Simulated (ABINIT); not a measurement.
Here is an ABINIT 10.8.3 (patched build) calculation.

File run.abi:

```
# Datasets: ground state, then fixed potential
ndtset 2

# Pseudopotentials
pp_dirpath "./"
pseudos "P.LDA_PW-JTH.xml, Al.LDA_PW-JTH.xml"

# Structure
acell 3.8544390642 3.8544390642 3.8544390642 Angstrom
rprim
     0.0000000000     0.7071067812     0.7071067812
     0.7071067812     0.0000000000     0.7071067812
     0.7071067812     0.7071067812     0.0000000000
ntypat 2
znucl 15 13
natom 2
typat 1 2
xred
     0.7500000000     0.7500000000     0.7500000000
     0.0000000000     0.0000000000     0.0000000000

# Plane-wave basis
ecut 24.0
pawecutdg 46.0

# Exchange and correlation
ixc -208012
usekden 1
pawxcdev 0

# Bands and occupations
occopt 3
tsmear 0.05 eV

# SCF cycle
nstep 100
diemix 0.3
optforces 0
optstress 0

# Output
iomode 3
prtwf 0
prteig 0
prtebands 0
prtden1 1
prtkden1 1

# Dataset 1
kptopt1 1
ngkpt1 8 8 8
nshiftk1 1
shiftk1 0.0 0.0 0.0
nband1 8
tolvrs1 1.0e-7

# Dataset 2: bands along G-X-W-K-G-L-U-W-L-K
iscf2 -2
getden2 1
getkden2 1
nband2 14
nbdbuf2 4
tolwfr2 1.0e-11
kptopt2 -9
ndivsm2 8
prteig2 1
kptbounds2
     0.0000000000     0.0000000000     0.0000000000
     0.5000000000     0.0000000000     0.5000000000
     0.5000000000     0.2500000000     0.7500000000
     0.3750000000     0.3750000000     0.7500000000
     0.0000000000     0.0000000000     0.0000000000
     0.5000000000     0.5000000000     0.5000000000
     0.6250000000     0.2500000000     0.6250000000
     0.5000000000     0.2500000000     0.7500000000
     0.5000000000     0.5000000000     0.5000000000
     0.3750000000     0.3750000000     0.7500000000
```

Potentials or basis: JTH PAW LDA v2.0.

Run with:

```bash
$ abinit run.abi > log 2>&1
```

Q: Estimate the band gap on the k mesh.

A: 2.38 eV, indirect (least direct gap 4.28 eV).

Q: Predict the band gap along the path.

A: 2.38 eV, indirect (least direct gap 4.28 eV).

Levels at the corners of the path, in eV from the valence-band top:
```csv
point,band 1,band 2,band 3,band 4,band 5,band 6,band 7,band 8,band 9
Γ,-11.44,0.00,0.00,0.00,4.28,5.13,5.13,5.13,9.53
X,-9.16,-5.13,-2.06,-2.06,2.38,3.14,12.19,12.19,12.69
W,-9.11,-4.76,-3.02,-2.65,5.00,6.63,6.67,7.18,12.48
K,-9.19,-4.86,-3.24,-1.69,3.18,5.75,9.24,9.36,10.40
Γ,-11.44,0.00,0.00,0.00,4.28,5.13,5.13,5.13,9.53
L,-9.80,-5.32,-0.76,-0.76,3.56,5.48,5.48,9.29,12.14
U,-9.19,-4.86,-3.24,-1.69,3.18,5.75,9.24,9.36,10.40
W,-9.11,-4.76,-3.02,-2.65,5.00,6.63,6.67,7.18,12.48
L,-9.80,-5.32,-0.76,-0.76,3.56,5.48,5.48,9.29,12.14
K,-9.19,-4.86,-3.24,-1.69,3.18,5.75,9.24,9.36,10.40
```

Caveat: the constant c of TB-mBJ comes from the pseudo density here, which moves gaps by up to 0.3 eV between sets of potentials.

**Measured values to compare with.**

From a printed reference work, data compilation, for a bulk crystal of AlP at 4.2 K: band gap 2.505 eV (indirect).

Measured gap of AlP: 2.505 eV (indirect; 4.2 K; a printed reference work, data compilation). This calculation gives 2.38 eV (-0.13 eV). The value is that of TB-mBJ, without temperature or zero-point motion.

Timing: the TB-mBJ band structure behind this (2 atoms in its input) took 3.7 min (wall time) on one thread of Intel Xeon 6975P-C (Granite Rapids). The host was shared, so the time is rough.
